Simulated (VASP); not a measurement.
# NiO2 under changes of volume

One of the cells (10.555 Å³/atom); the others are scaled copies at fixed shape and fractional positions:

```
CELL_PARAMETERS angstrom
2.45384 -1.41637 0.00000
2.45384 1.41637 0.00000
-1.61797 0.00000 4.55528
ATOMIC_POSITIONS crystal
Ni 0.00000 0.00000 0.00000
O 0.26200 0.26200 0.76900
O 0.73800 0.73800 0.23100
```

```yaml
Program: VASP 6.6.1
Functional: PBE
Potentials_or_basis: VASP PAW PBE potentials, release 64 (Ni, O)
Cutoff: 520 eV
k_mesh: 11 × 11 × 6
Occupations: fermi-dirac, width 0.05 eV
Spin: collinear spin, ferromagnetic start
Starting_moments: "[1.0, 0.0, 0.0] μB"
```

```tsv
volume (Å³/atom)	energy over the lowest point (meV/atom)	pressure (GPa)	gap on the mesh (eV)	largest force (eV/Å)
9.727	0.00	1.7	0.77	1.066
9.934	0.24	-2.5	0.75	1.289
10.141	5.53	-6.1	0.73	1.496
10.555	29.01	-12.3	0.70	1.859
10.762	46.23	-14.9	0.68	2.018
10.969	?	?	?	?
```

Question: What does the run at 10.969 Å³/atom give?

Answer: Energy over the lowest point 66.58 meV/atom; pressure -17.1 GPa; gap on the mesh 0.67 eV; largest force 2.163 eV/Å.

Worked out: A Birch-Murnaghan fit of order 3 (a polynomial in V^(-2/3)) to the other rows has its minimum at 9.82 Å³/atom with B0 = V·E''(V) = 198 GPa and B' = 4.8 at fixed shape and positions, which overstates the stiffness. It gives 66.55 meV/atom at 10.969 Å³/atom, against the run's 66.58, and -dE/dV = -16.8 GPa, against -17.1. A straight line through the other rows of the gap, of slope -0.869 eV per unit of ln V, extrapolates to 0.66 eV, against the run's 0.67.

Energies are extrapolated to zero smearing.

Caveats: an odd mesh through Γ misses points on the zone boundary, where band edges often lie; forces of over 1 eV/Å show positions far from the minimum, so gaps and moduli don't describe the material at rest.

Cost: 6 timed runs behind this (PBE equation of state; inputs of 3 atoms) took 2.8 to 3.3 min of wall time each (median 3.2 min), on one MPI rank of Intel Xeon Platinum 8488C (Sapphire Rapids). Launch command: `mpirun -np 1 vasp_std > vasp.out`. The hosts were shared with other jobs, which can slow a run.
